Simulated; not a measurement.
# Band table of CdCl$_{2}$

```
Cd Cl
1.0
     1.92673    1.11240    5.81921
    -1.92673    1.11240    5.81921
     0.00000   -2.22479    5.81921
Cd Cl
1 2
Direct
  0.00000 0.00000 0.00000
  0.75000 0.75000 0.75000
  0.25000 0.25000 0.25000
```

Atoms are numbered in the order listed.

The cell is COD entry 1011332, as deposited and not checked against the literature; nothing was relaxed. It is an old determination, and later ones may differ.

These are results of an electronic-structure code, DFT, PBE, all-electron LAPW, scalar-relativistic, not measurements.

Sampling and basis: a Γ-centred 8×8×8 k mesh, Fermi–Dirac smearing of 0.02 eV, basis error target 1 meV/atom, no spin polarisation.

Path points, in fractions of the reciprocal vectors: Γ (0.000, 0.000, 0.000), T (0.500, 0.500, 0.500), H2 (0.809, 0.191, 0.500), H0 (0.500, -0.191, 0.191), L (0.500, 0.000, 0.000), S0 (0.346, -0.346, 0.000), S2 (0.654, 0.000, 0.346), F (0.500, 0.000, 0.500). Levels in eV from the valence-band top; bands 13 to 28, counted from the lowest band of the run. The gap is 3.41 eV, indirect from F (0.5, 0, 0.5) to Γ.

```
# k(1/Å) point b13 b14 b15 b16 b17 b18 b19 b20 b21 b22 b23 b24 b25 b26 b27 b28
0.000 Γ -13.74 -13.02 -6.54 -6.54 -6.39 -6.14 -6.14 -3.04 -0.63 -0.63 -0.23 -0.23 -0.20 3.41 6.17 9.02
0.039 - -13.74 -13.02 -6.54 -6.54 -6.39 -6.14 -6.14 -3.03 -0.63 -0.63 -0.23 -0.23 -0.22 3.42 6.17 9.02
0.077 - -13.73 -13.03 -6.54 -6.54 -6.39 -6.14 -6.14 -3.02 -0.64 -0.64 -0.26 -0.22 -0.22 3.47 6.18 9.03
0.116 - -13.72 -13.04 -6.54 -6.54 -6.38 -6.14 -6.14 -3.00 -0.65 -0.65 -0.32 -0.21 -0.21 3.53 6.19 9.05
0.154 - -13.71 -13.05 -6.54 -6.54 -6.38 -6.14 -6.14 -2.96 -0.66 -0.66 -0.41 -0.20 -0.20 3.62 6.19 9.07
0.193 - -13.70 -13.07 -6.54 -6.54 -6.37 -6.14 -6.14 -2.92 -0.68 -0.68 -0.51 -0.19 -0.19 3.73 6.20 9.10
0.231 - -13.68 -13.09 -6.54 -6.54 -6.37 -6.14 -6.14 -2.87 -0.69 -0.69 -0.62 -0.17 -0.17 3.84 6.21 9.13
0.270 - -13.67 -13.11 -6.54 -6.54 -6.36 -6.14 -6.14 -2.82 -0.74 -0.71 -0.71 -0.16 -0.16 3.97 6.22 9.17
0.308 - -13.65 -13.14 -6.54 -6.54 -6.36 -6.14 -6.14 -2.75 -0.87 -0.72 -0.72 -0.14 -0.14 4.09 6.23 9.20
0.347 - -13.63 -13.16 -6.54 -6.54 -6.35 -6.14 -6.14 -2.69 -0.99 -0.73 -0.73 -0.13 -0.13 4.21 6.23 9.24
0.386 - -13.61 -13.19 -6.54 -6.54 -6.34 -6.14 -6.14 -2.62 -1.10 -0.75 -0.75 -0.12 -0.12 4.31 6.23 9.27
0.424 - -13.59 -13.21 -6.54 -6.54 -6.34 -6.14 -6.14 -2.55 -1.20 -0.76 -0.76 -0.11 -0.11 4.40 6.23 9.30
0.463 - -13.57 -13.23 -6.54 -6.54 -6.34 -6.14 -6.14 -2.50 -1.29 -0.76 -0.76 -0.11 -0.11 4.47 6.23 9.32
0.501 - -13.56 -13.24 -6.54 -6.54 -6.33 -6.14 -6.14 -2.46 -1.34 -0.77 -0.77 -0.10 -0.10 4.52 6.23 9.33
0.540 T -13.56 -13.24 -6.54 -6.54 -6.33 -6.14 -6.14 -2.45 -1.36 -0.77 -0.77 -0.10 -0.10 4.53 6.23 9.34
0.612 - -13.55 -13.24 -6.54 -6.54 -6.33 -6.14 -6.14 -2.47 -1.35 -0.78 -0.78 -0.13 -0.10 4.55 6.28 9.29
0.684 - -13.53 -13.24 -6.53 -6.53 -6.32 -6.15 -6.14 -2.52 -1.33 -0.82 -0.82 -0.21 -0.11 4.61 6.44 9.15
0.756 - -13.51 -13.23 -6.51 -6.51 -6.31 -6.15 -6.15 -2.59 -1.30 -0.89 -0.88 -0.33 -0.12 4.68 6.67 8.95
0.828 - -13.47 -13.22 -6.50 -6.49 -6.29 -6.16 -6.15 -2.70 -1.30 -0.96 -0.96 -0.44 -0.14 4.76 6.97 8.75
0.900 - -13.43 -13.21 -6.48 -6.46 -6.26 -6.17 -6.14 -2.81 -1.40 -1.04 -0.97 -0.53 -0.16 4.83 7.29 8.57
0.972 - -13.38 -13.20 -6.46 -6.43 -6.24 -6.18 -6.13 -2.94 -1.58 -1.13 -0.92 -0.62 -0.19 4.88 7.60 8.42
1.044 - -13.33 -13.19 -6.44 -6.40 -6.22 -6.18 -6.12 -3.05 -1.79 -1.23 -0.85 -0.69 -0.22 4.91 7.87 8.31
1.116 - -13.28 -13.18 -6.43 -6.36 -6.21 -6.19 -6.10 -3.16 -1.99 -1.34 -0.86 -0.70 -0.25 4.92 8.03 8.24
1.188 - -13.24 -13.17 -6.41 -6.33 -6.19 -6.18 -6.09 -3.25 -2.17 -1.46 -0.95 -0.64 -0.27 4.93 8.05 8.20
1.260 - -13.20 -13.16 -6.40 -6.30 -6.18 -6.18 -6.07 -3.31 -2.31 -1.58 -1.07 -0.58 -0.29 4.94 8.00 8.18
1.332 - -13.16 -13.15 -6.38 -6.29 -6.17 -6.16 -6.07 -3.35 -2.40 -1.71 -1.20 -0.53 -0.30 4.97 7.95 8.19
1.404 - -13.14 -13.14 -6.35 -6.28 -6.16 -6.15 -6.07 -3.36 -2.45 -1.82 -1.34 -0.49 -0.32 5.01 7.94 8.22
1.475 - -13.13 -13.12 -6.33 -6.27 -6.15 -6.14 -6.08 -3.35 -2.44 -1.92 -1.49 -0.48 -0.33 5.07 7.96 8.28
1.547 H2 -13.12 -13.11 -6.30 -6.27 -6.15 -6.13 -6.09 -3.32 -2.39 -1.99 -1.64 -0.48 -0.35 5.13 8.01 8.37
1.575 - -13.12 -13.11 -6.30 -6.28 -6.15 -6.13 -6.09 -3.32 -2.38 -2.00 -1.66 -0.48 -0.35 5.14 8.02 8.38
1.602 - -13.12 -13.11 -6.30 -6.28 -6.14 -6.13 -6.09 -3.31 -2.36 -2.03 -1.66 -0.48 -0.35 5.14 8.04 8.38
1.630 - -13.12 -13.11 -6.30 -6.28 -6.14 -6.13 -6.10 -3.31 -2.34 -2.06 -1.66 -0.48 -0.36 5.15 8.06 8.37
1.658 - -13.12 -13.11 -6.29 -6.28 -6.14 -6.13 -6.10 -3.31 -2.32 -2.09 -1.66 -0.48 -0.36 5.15 8.08 8.36
1.685 - -13.12 -13.11 -6.29 -6.28 -6.14 -6.13 -6.10 -3.30 -2.30 -2.13 -1.65 -0.48 -0.37 5.15 8.11 8.34
1.713 - -13.12 -13.11 -6.29 -6.28 -6.14 -6.13 -6.10 -3.30 -2.27 -2.16 -1.65 -0.48 -0.37 5.16 8.12 8.33
1.740 - -13.12 -13.11 -6.29 -6.28 -6.14 -6.13 -6.10 -3.30 -2.26 -2.18 -1.64 -0.48 -0.37 5.16 8.13 8.33
1.768 - -13.12 -13.11 -6.29 -6.28 -6.14 -6.13 -6.10 -3.30 -2.27 -2.16 -1.65 -0.48 -0.37 5.16 8.12 8.33
1.795 - -13.12 -13.11 -6.29 -6.28 -6.14 -6.13 -6.10 -3.30 -2.30 -2.13 -1.65 -0.48 -0.37 5.15 8.11 8.34
1.823 - -13.12 -13.11 -6.29 -6.28 -6.14 -6.13 -6.10 -3.31 -2.32 -2.09 -1.66 -0.48 -0.36 5.15 8.08 8.36
1.850 - -13.12 -13.11 -6.30 -6.28 -6.14 -6.13 -6.10 -3.31 -2.34 -2.06 -1.66 -0.48 -0.36 5.15 8.06 8.37
1.878 - -13.12 -13.11 -6.30 -6.28 -6.14 -6.13 -6.09 -3.31 -2.36 -2.03 -1.66 -0.48 -0.35 5.14 8.04 8.38
1.905 - -13.12 -13.11 -6.30 -6.28 -6.15 -6.13 -6.09 -3.32 -2.38 -2.00 -1.66 -0.48 -0.35 5.14 8.02 8.38
1.933 H0 -13.12 -13.11 -6.30 -6.27 -6.15 -6.13 -6.09 -3.32 -2.39 -1.99 -1.64 -0.48 -0.35 5.13 8.01 8.37
1.977 - -13.12 -13.11 -6.29 -6.28 -6.14 -6.13 -6.10 -3.30 -2.34 -2.02 -1.74 -0.49 -0.36 5.16 8.06 8.44
2.022 - -13.12 -13.11 -6.29 -6.28 -6.14 -6.14 -6.09 -3.27 -2.28 -2.03 -1.82 -0.49 -0.37 5.20 8.11 8.52
2.066 - -13.12 -13.11 -6.31 -6.27 -6.16 -6.13 -6.08 -3.25 -2.22 -2.03 -1.89 -0.50 -0.39 5.22 8.16 8.61
2.111 - -13.13 -13.11 -6.32 -6.27 -6.17 -6.12 -6.07 -3.22 -2.18 -2.00 -1.93 -0.51 -0.41 5.23 8.20 8.72
2.155 - -13.14 -13.11 -6.34 -6.28 -6.18 -6.11 -6.06 -3.20 -2.20 -1.97 -1.92 -0.51 -0.43 5.23 8.21 8.84
2.200 - -13.14 -13.11 -6.36 -6.29 -6.18 -6.09 -6.05 -3.18 -2.25 -1.91 -1.86 -0.51 -0.46 5.21 8.18 8.97
2.244 - -13.15 -13.10 -6.38 -6.31 -6.18 -6.08 -6.03 -3.17 -2.31 -1.85 -1.79 -0.50 -0.49 5.19 8.10 9.07
2.289 - -13.16 -13.10 -6.39 -6.33 -6.18 -6.07 -6.02 -3.15 -2.37 -1.77 -1.73 -0.52 -0.49 5.15 7.97 9.04
2.333 - -13.17 -13.10 -6.41 -6.35 -6.19 -6.06 -6.01 -3.15 -2.42 -1.69 -1.67 -0.55 -0.47 5.10 7.82 9.04
2.378 - -13.18 -13.10 -6.42 -6.36 -6.19 -6.05 -6.00 -3.14 -2.47 -1.63 -1.60 -0.59 -0.44 5.05 7.67 9.06
2.422 - -13.19 -13.10 -6.43 -6.38 -6.19 -6.04 -5.99 -3.14 -2.51 -1.59 -1.53 -0.63 -0.42 5.00 7.54 9.08
2.467 - -13.19 -13.10 -6.44 -6.39 -6.19 -6.03 -5.98 -3.14 -2.53 -1.57 -1.46 -0.66 -0.39 4.97 7.45 9.10
2.511 - -13.19 -13.10 -6.44 -6.39 -6.19 -6.03 -5.98 -3.13 -2.55 -1.56 -1.42 -0.68 -0.38 4.94 7.38 9.12
2.556 L -13.19 -13.10 -6.45 -6.39 -6.19 -6.03 -5.98 -3.13 -2.55 -1.55 -1.40 -0.69 -0.37 4.93 7.36 9.12
2.624 - -13.21 -13.10 -6.45 -6.39 -6.19 -6.03 -5.99 -3.13 -2.53 -1.57 -1.39 -0.67 -0.37 4.94 7.36 9.13
2.693 - -13.23 -13.09 -6.44 -6.39 -6.19 -6.04 -6.01 -3.10 -2.47 -1.59 -1.36 -0.62 -0.37 4.95 7.36 9.14
2.761 - -13.28 -13.08 -6.44 -6.38 -6.19 -6.06 -6.04 -3.06 -2.37 -1.62 -1.32 -0.55 -0.36 4.96 7.35 9.11
2.830 - -13.32 -13.07 -6.44 -6.38 -6.20 -6.08 -6.07 -3.02 -2.25 -1.62 -1.25 -0.47 -0.35 4.96 7.33 9.00
2.898 - -13.38 -13.06 -6.45 -6.38 -6.20 -6.13 -6.09 -2.98 -2.11 -1.57 -1.18 -0.40 -0.34 4.93 7.31 8.79
2.966 - -13.44 -13.05 -6.45 -6.39 -6.20 -6.17 -6.11 -2.95 -1.96 -1.46 -1.09 -0.33 -0.33 4.86 7.30 8.52
3.035 - -13.50 -13.04 -6.46 -6.41 -6.22 -6.18 -6.13 -2.94 -1.80 -1.30 -1.01 -0.32 -0.27 4.73 7.29 8.24
3.103 - -13.55 -13.04 -6.48 -6.43 -6.27 -6.18 -6.14 -2.95 -1.61 -1.11 -0.92 -0.30 -0.22 4.54 7.23 8.06
3.172 - -13.61 -13.03 -6.49 -6.46 -6.30 -6.17 -6.14 -2.97 -1.40 -0.90 -0.84 -0.29 -0.19 4.30 7.05 8.07
3.240 - -13.65 -13.03 -6.51 -6.48 -6.33 -6.16 -6.14 -2.99 -1.19 -0.77 -0.71 -0.27 -0.16 4.05 6.80 8.24
3.309 - -13.69 -13.03 -6.52 -6.51 -6.36 -6.15 -6.15 -3.01 -0.98 -0.71 -0.54 -0.26 -0.15 3.80 6.55 8.48
3.377 - -13.72 -13.02 -6.53 -6.53 -6.38 -6.15 -6.14 -3.03 -0.80 -0.66 -0.40 -0.24 -0.15 3.60 6.35 8.73
3.446 - -13.73 -13.02 -6.54 -6.54 -6.39 -6.14 -6.14 -3.04 -0.67 -0.64 -0.29 -0.23 -0.17 3.46 6.22 8.94
3.514 Γ -13.74 -13.02 -6.54 -6.54 -6.39 -6.14 -6.14 -3.04 -0.63 -0.63 -0.23 -0.23 -0.20 3.41 6.17 9.02
3.595 - -13.73 -13.02 -6.54 -6.54 -6.39 -6.14 -6.14 -3.03 -0.69 -0.64 -0.31 -0.24 -0.16 3.48 6.24 8.90
3.675 - -13.71 -13.02 -6.53 -6.52 -6.37 -6.15 -6.14 -3.02 -0.85 -0.70 -0.44 -0.26 -0.13 3.66 6.42 8.62
3.756 - -13.67 -13.02 -6.51 -6.49 -6.35 -6.16 -6.15 -3.00 -1.08 -0.83 -0.56 -0.31 -0.10 3.93 6.69 8.29
3.836 - -13.62 -13.03 -6.50 -6.45 -6.32 -6.16 -6.14 -2.98 -1.32 -1.05 -0.65 -0.39 -0.08 4.23 7.03 7.99
3.917 - -13.56 -13.03 -6.48 -6.41 -6.29 -6.17 -6.14 -2.96 -1.56 -1.29 -0.75 -0.48 -0.05 4.52 7.40 7.75
3.997 - -13.49 -13.04 -6.46 -6.37 -6.26 -6.17 -6.13 -2.95 -1.77 -1.54 -0.86 -0.59 -0.02 4.77 7.61 7.78
4.078 - -13.42 -13.04 -6.45 -6.33 -6.23 -6.17 -6.11 -2.95 -1.93 -1.75 -1.00 -0.70 -0.01 4.96 7.57 8.16
4.158 - -13.35 -13.05 -6.43 -6.30 -6.21 -6.15 -6.09 -2.98 -2.05 -1.92 -1.15 -0.79 -0.01 5.08 7.63 8.50
4.238 - -13.29 -13.06 -6.42 -6.29 -6.19 -6.14 -6.07 -3.03 -2.12 -2.04 -1.32 -0.84 -0.03 5.15 7.73 8.80
4.319 - -13.23 -13.07 -6.39 -6.28 -6.17 -6.13 -6.06 -3.09 -2.18 -2.08 -1.50 -0.85 -0.07 5.20 7.84 9.02
4.399 - -13.18 -13.08 -6.37 -6.27 -6.16 -6.13 -6.06 -3.15 -2.22 -2.06 -1.69 -0.80 -0.13 5.22 7.94 9.09
4.480 - -13.15 -13.10 -6.34 -6.26 -6.15 -6.13 -6.07 -3.20 -2.23 -1.98 -1.88 -0.72 -0.21 5.23 8.01 8.94
4.560 - -13.12 -13.11 -6.30 -6.27 -6.14 -6.14 -6.09 -3.26 -2.23 -2.08 -1.82 -0.60 -0.29 5.21 8.06 8.67
4.641 S0 -13.12 -13.11 -6.29 -6.28 -6.14 -6.13 -6.10 -3.30 -2.26 -2.18 -1.64 -0.48 -0.37 5.16 8.13 8.33
4.667 - -13.12 -13.11 -6.29 -6.28 -6.14 -6.13 -6.10 -3.30 -2.26 -2.17 -1.66 -0.48 -0.36 5.16 8.12 8.35
4.693 - -13.12 -13.11 -6.29 -6.28 -6.14 -6.13 -6.10 -3.30 -2.27 -2.15 -1.67 -0.49 -0.36 5.16 8.11 8.38
4.719 - -13.12 -13.11 -6.29 -6.28 -6.14 -6.13 -6.10 -3.30 -2.29 -2.11 -1.70 -0.49 -0.36 5.17 8.10 8.40
4.746 - -13.12 -13.11 -6.29 -6.28 -6.14 -6.13 -6.10 -3.29 -2.30 -2.08 -1.72 -0.49 -0.36 5.17 8.09 8.43
4.772 - -13.12 -13.11 -6.29 -6.28 -6.14 -6.14 -6.10 -3.29 -2.31 -2.05 -1.74 -0.49 -0.36 5.17 8.08 8.45
4.798 - -13.12 -13.11 -6.28 -6.28 -6.14 -6.14 -6.10 -3.29 -2.32 -2.03 -1.76 -0.49 -0.36 5.18 8.08 8.46
4.824 - -13.12 -13.11 -6.28 -6.28 -6.14 -6.14 -6.10 -3.29 -2.32 -2.02 -1.77 -0.49 -0.36 5.18 8.07 8.46
4.850 - -13.12 -13.11 -6.28 -6.28 -6.14 -6.14 -6.10 -3.29 -2.32 -2.03 -1.76 -0.49 -0.36 5.18 8.08 8.46
4.876 - -13.12 -13.11 -6.29 -6.28 -6.14 -6.14 -6.10 -3.29 -2.31 -2.05 -1.74 -0.49 -0.36 5.17 8.08 8.45
4.903 - -13.12 -13.11 -6.29 -6.28 -6.14 -6.13 -6.10 -3.29 -2.30 -2.08 -1.72 -0.49 -0.36 5.17 8.09 8.43
4.929 - -13.12 -13.11 -6.29 -6.28 -6.14 -6.13 -6.10 -3.30 -2.29 -2.11 -1.70 -0.49 -0.36 5.17 8.10 8.40
4.955 - -13.12 -13.11 -6.29 -6.28 -6.14 -6.13 -6.10 -3.30 -2.27 -2.15 -1.67 -0.49 -0.36 5.16 8.11 8.38
4.981 - -13.12 -13.11 -6.29 -6.28 -6.14 -6.13 -6.10 -3.30 -2.26 -2.17 -1.66 -0.48 -0.36 5.16 8.12 8.35
5.007 S2 -13.12 -13.11 -6.29 -6.28 -6.14 -6.13 -6.10 -3.30 -2.26 -2.18 -1.64 -0.48 -0.37 5.16 8.13 8.33
5.043 - -13.13 -13.11 -6.30 -6.28 -6.14 -6.13 -6.09 -3.32 -2.33 -2.15 -1.56 -0.42 -0.40 5.12 8.16 8.17
5.079 - -13.13 -13.11 -6.32 -6.28 -6.14 -6.12 -6.09 -3.34 -2.41 -2.11 -1.47 -0.42 -0.36 5.07 7.99 8.22
5.115 - -13.14 -13.11 -6.33 -6.29 -6.14 -6.11 -6.08 -3.35 -2.48 -2.07 -1.39 -0.43 -0.31 5.01 7.82 8.28
5.151 - -13.14 -13.11 -6.35 -6.30 -6.14 -6.10 -6.07 -3.37 -2.54 -2.02 -1.32 -0.44 -0.26 4.94 7.64 8.35
5.187 - -13.15 -13.11 -6.36 -6.31 -6.14 -6.09 -6.06 -3.38 -2.60 -1.96 -1.25 -0.43 -0.21 4.87 7.47 8.43
5.223 - -13.15 -13.11 -6.38 -6.33 -6.14 -6.08 -6.04 -3.39 -2.66 -1.91 -1.21 -0.40 -0.17 4.79 7.31 8.52
5.259 - -13.15 -13.11 -6.39 -6.34 -6.14 -6.07 -6.03 -3.40 -2.71 -1.85 -1.17 -0.36 -0.13 4.72 7.15 8.60
5.295 - -13.16 -13.12 -6.40 -6.36 -6.14 -6.06 -6.02 -3.41 -2.75 -1.80 -1.16 -0.31 -0.10 4.64 7.01 8.69
5.331 - -13.16 -13.12 -6.41 -6.37 -6.14 -6.05 -6.01 -3.42 -2.79 -1.75 -1.15 -0.26 -0.07 4.57 6.88 8.77
5.367 - -13.16 -13.12 -6.42 -6.38 -6.14 -6.04 -6.00 -3.43 -2.82 -1.70 -1.14 -0.21 -0.04 4.50 6.77 8.83
5.403 - -13.16 -13.12 -6.43 -6.39 -6.14 -6.04 -5.99 -3.43 -2.85 -1.66 -1.14 -0.16 -0.02 4.45 6.68 8.87
5.439 - -13.16 -13.13 -6.43 -6.40 -6.14 -6.03 -5.98 -3.44 -2.86 -1.64 -1.14 -0.12 -0.01 4.41 6.61 8.89
5.475 - -13.16 -13.13 -6.44 -6.40 -6.14 -6.03 -5.98 -3.44 -2.88 -1.62 -1.14 -0.10 0.00 4.39 6.57 8.90
5.511 F -13.17 -13.13 -6.44 -6.40 -6.14 -6.03 -5.98 -3.44 -2.88 -1.61 -1.14 -0.09 0.00 4.38 6.56 8.90
```

Run time: the run behind this (3 atoms in its input) needed 57 s of wall time on one thread of Arm Neoverse V2, with a peak memory of 0.46 GiB. The command was `dft run input.yaml --threads 1 --pin off --max-ram 4096MiB --backend cpu --events-out ev --progress --plain --runs-dir out`. The host was shared, so the time is rough. The program was a development build.
